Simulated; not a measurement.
A 6-atom cell of YOBr (P4/nmm) from a materials database was relaxed with 3 functionals in a plane-wave code, cell and atoms free, the symmetry of the start kept (meshes: PBE-D3(BJ) 6×6×4, r2SCAN+rVV10 6×6×4, PBE-D4 6×6×4). No spin polarisation and no zero-point or thermal motion.

The PBE-D3(BJ) result:
```cif
data_structure
_symmetry_space_group_name_H-M 'P4/nmm:1'
_symmetry_Int_Tables_number 129
_cell_length_a 3.8317
_cell_length_b 3.8317
_cell_length_c 8.2066
_cell_angle_alpha 90.000
_cell_angle_beta 90.000
_cell_angle_gamma 90.000
_cell_volume 120.49
loop_
_atom_site_label
_atom_site_type_symbol
_atom_site_symmetry_multiplicity
_atom_site_Wyckoff_symbol
_atom_site_fract_x
_atom_site_fract_y
_atom_site_fract_z
_atom_site_occupancy
Y1 Y 2 c 0.00000 0.50000 0.13791 1
Br1 Br 2 c 0.00000 0.50000 0.66281 1
O1 O 2 a 0.00000 0.00000 0.00000 1
```

The symmetry is P4/nmm (No. 129, tetragonal); conventional cell a = 3.832 Å, c = 8.207 Å, 20.08 Å³ an atom. Y is surrounded by 4 O at 2.23 Å and 4 Br at 3.16 Å; Br is surrounded by 4 Y at 3.16 Å; O is surrounded by 4 Y at 2.23 Å.

**Question.** How does the cell change with PBE-D4?

**Answer.** a = 3.831 Å, c = 8.286 Å; the volume differs by +0.9 % from PBE-D3(BJ)'s. Y has 4 O at 2.22 Å and 4 Br at 3.17 Å; Br has 4 Y at 3.17 Å; O has 4 Y at 2.22 Å.

**Question.** What lattice does r2SCAN+rVV10 give?

**Answer.** a = 3.833 Å, c = 8.206 Å; the volume differs by +0.1 % from PBE-D3(BJ)'s. Y has 4 O at 2.22 Å and 4 Br at 3.16 Å; Br has 4 Y at 3.16 Å; O has 4 Y at 2.22 Å.

Wall time of the runs with 6 atoms in the input: PBE band structure, 4.3 s; PBE-D4 relaxation, 9.3 s; PBE-D3(BJ) relaxation, 19 s; r2SCAN+rVV10 relaxation, 22 s. They ran on 4 threads of Arm Neoverse V1. Launch command: `dft run input.yaml --threads 4 --pin off --max-ram 5529MiB --backend cpu --events-out ev --progress --plain --runs-dir out`. This isn't a like-for-like benchmark. The hosts were shared, so the times are rough. The program was a development build.
